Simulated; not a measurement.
# GaMo3: a short molecular-dynamics run

What does GaMo3 do over 60 steps of 1 fs at constant energy, with velocities drawn for 900 K? The cell is a database structure of 16 atoms, taken as it stands, without a relaxation.

Program: an electronic-structure code. Level of theory: DFT PBE, plane waves, PAW, scalar-relativistic, no spin polarisation. These are calculated values, not measurements.

### 1 The starting structure

The cell holds 16 atoms (Ga4Mo12): a = 4.881 Å, b = 9.762 Å, c = 4.881 Å, α = 90.00°, β = 90.00°, γ = 90.00°.

As a file:

```cif
data_structure
_symmetry_space_group_name_H-M 'P 1'
_symmetry_Int_Tables_number 1
_cell_length_a 4.8811
_cell_length_b 9.7621
_cell_length_c 4.8811
_cell_angle_alpha 90.000
_cell_angle_beta 90.000
_cell_angle_gamma 90.000
_cell_volume 232.58
loop_
_atom_site_label
_atom_site_type_symbol
_atom_site_fract_x
_atom_site_fract_y
_atom_site_fract_z
_atom_site_occupancy
Ga1 Ga 0.00000 0.00000 0.00000 1
Ga2 Ga 0.00000 0.50000 0.00000 1
Ga3 Ga 0.50000 0.25000 0.50000 1
Ga4 Ga 0.50000 0.75000 0.50000 1
Mo1 Mo 0.25000 0.00000 0.50000 1
Mo2 Mo 0.25000 0.50000 0.50000 1
Mo3 Mo 0.50000 0.37500 0.00000 1
Mo4 Mo 0.50000 0.87500 0.00000 1
Mo5 Mo 0.75000 0.00000 0.50000 1
Mo6 Mo 0.75000 0.50000 0.50000 1
Mo7 Mo 0.50000 0.12500 0.00000 1
Mo8 Mo 0.50000 0.62500 0.00000 1
Mo9 Mo 0.00000 0.25000 0.75000 1
Mo10 Mo 0.00000 0.75000 0.75000 1
Mo11 Mo 0.00000 0.25000 0.25000 1
Mo12 Mo 0.00000 0.75000 0.25000 1
```

### 2 Molecular dynamics

The input, input.yaml:

```yaml
crystal:
  lattice:
    - [4.8810516, 0.0, 0.0]
    - [0.0, 9.7621032, 0.0]
    - [0.0, 0.0, 4.8810516]
  atoms:
    - { symbol: Ga, position: [0.0, 0.0, 0.0] }
    - { symbol: Ga, position: [0.0, 0.5, 0.0] }
    - { symbol: Ga, position: [0.5, 0.25, 0.5] }
    - { symbol: Ga, position: [0.5, 0.75, 0.5] }
    - { symbol: Mo, position: [0.25, 0.0, 0.5] }
    - { symbol: Mo, position: [0.25, 0.5, 0.5] }
    - { symbol: Mo, position: [0.5, 0.375, 0.0] }
    - { symbol: Mo, position: [0.5, 0.875, 0.0] }
    - { symbol: Mo, position: [0.75, 0.0, 0.5] }
    - { symbol: Mo, position: [0.75, 0.5, 0.5] }
    - { symbol: Mo, position: [0.5, 0.125, 0.0] }
    - { symbol: Mo, position: [0.5, 0.625, 0.0] }
    - { symbol: Mo, position: [0.0, 0.25, 0.75] }
    - { symbol: Mo, position: [0.0, 0.75, 0.75] }
    - { symbol: Mo, position: [0.0, 0.25, 0.25] }
    - { symbol: Mo, position: [0.0, 0.75, 0.25] }
kpoints:
  mp_grid: { grid: [3, 2, 3] }
magnetization:
  spin_polarized: false
scf:
  occupations: { method: fermi_dirac, width: 0.05 }
hamiltonian:
  pseudopotentials: { kind: paw }
  xc: pbe
basis:
  ecutwfc: 420
md:
  timestep: 1.0
  n_steps: 60
  ensemble: nve
  temperature: 900.0
  initial_velocities: maxwell_boltzmann
  seed: 947770
```

Launch:

```console
$ dft run input.yaml --threads 2 --pin off --max-ram 2560MiB --backend cpu --events-out ev --progress --plain --runs-dir out
```

**Question.** What will these runs give? Wanted: temperature, first and last step; temperature, second half; potential energy, second half; largest change of the total energy; mean square displacement, second half.

**Answer**, as computed:

| quantity | value |
| --- | --- |
| length | 60 steps of 1 fs |
| temperature, first and last step | 900 and 617 K |
| temperature, second half | mean 285 K, from 78 to 617 K |
| potential energy, second half | +75 meV/atom from the start |
| largest change of the total energy | 0.05 meV/atom |
| mean square displacement, second half | Ga 0.020, Mo 0.008 Å² |

What this shows: The temperature starts at 900 K and averages 285 K in the second half, where it ranges from 78 to 617 K. The total energy strays from its start by at most 0.05 meV/atom, under 0.1 % of the mean kinetic energy, which is good for a step of 1 fs. No atom gets farther than 0.22 Å from its start, with the drift of the whole removed, against a typical distance of 2.4 Å between sites at the start. A run of 60 fs with 16 atoms shows the motion but fixes no equilibrium value.

Time and hardware: the run behind this (16 atoms in its input) took 20 min of wall time on 2 threads of Arm Neoverse N1. The host was shared with other jobs. The program was a development build.
